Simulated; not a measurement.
MnZn (Pm-3m); start Mn1↑ Mn2↓.

```
Mn Zn
1.0
     3.07000    0.00000    0.00000
     0.00000    3.07000    0.00000
     0.00000    0.00000    6.14000
Mn Zn
2 2
Direct
  0.00000 0.00000 0.00000
  0.00000 0.00000 0.50000
  0.50000 0.50000 0.25000
  0.50000 0.50000 0.75000
```

The source of the geometry is a structure as deposited in COD, repeated to hold the magnetic orders; atoms and cell stay fixed.

Settings: PBE, 11×11×6 k mesh, Fermi–Dirac smearing of 0.03 eV. LAPW is all-electron LAPW. Site moments are integrated in spheres about the atoms. Start moments (μB): Mn1 4, Mn2 -4.

Iteration by iteration:

```csv
iteration,Harris–Foulkes energy less the last (meV),density residual (eV),M (μB),∫|m| (μB)
1,-1189.112,1.4e+00,0.0000,7.1846
2,-269.615,5.7e-02,0.0000,7.3526
3,-41.412,1.2e-01,0.0000,7.3108
4,-0.540,4.3e-02,0.0000,7.3137
5,8.325,1.5e-02,0.0000,7.3129
6,4.211,2.2e-04,0.0000,7.3106
7,3.657,1.1e-03,0.0000,7.2945
8,1.719,1.5e-04,0.0000,7.2793
9,-1.786,1.4e-03,0.0000,7.2504
10,-0.009,2.1e-04,0.0000,7.2293
11,-0.003,3.3e-05,0.0000,7.2282
12,0.000,3.8e-06,0.0000,7.2266
13,0.000,1.1e-06,0.0000,7.2270
14,0.000,5.8e-08,0.0000,7.2273
```

Site moments (μB): Mn1 3.44, Mn2 -3.44, Zn3 0.00, Zn4 0.00. Cell moment 0.00 μB.

The runs typed with the search for lower states off end where their start leads. The magnetic state is the one that this cell and start allow. It needn't be the compound's measured order, which may need a larger cell or be absent.

Time and hardware: the run behind this (4 atoms in its input) took 53 s (wall time) on 2 threads of Arm Neoverse V1, with a peak memory of 1.1 GiB. Command: `dft run input.yaml --threads 2 --pin off --max-ram 6144MiB --backend cpu --events-out ev --progress --plain --runs-dir out`. The host was shared with other jobs. The program was a development build.
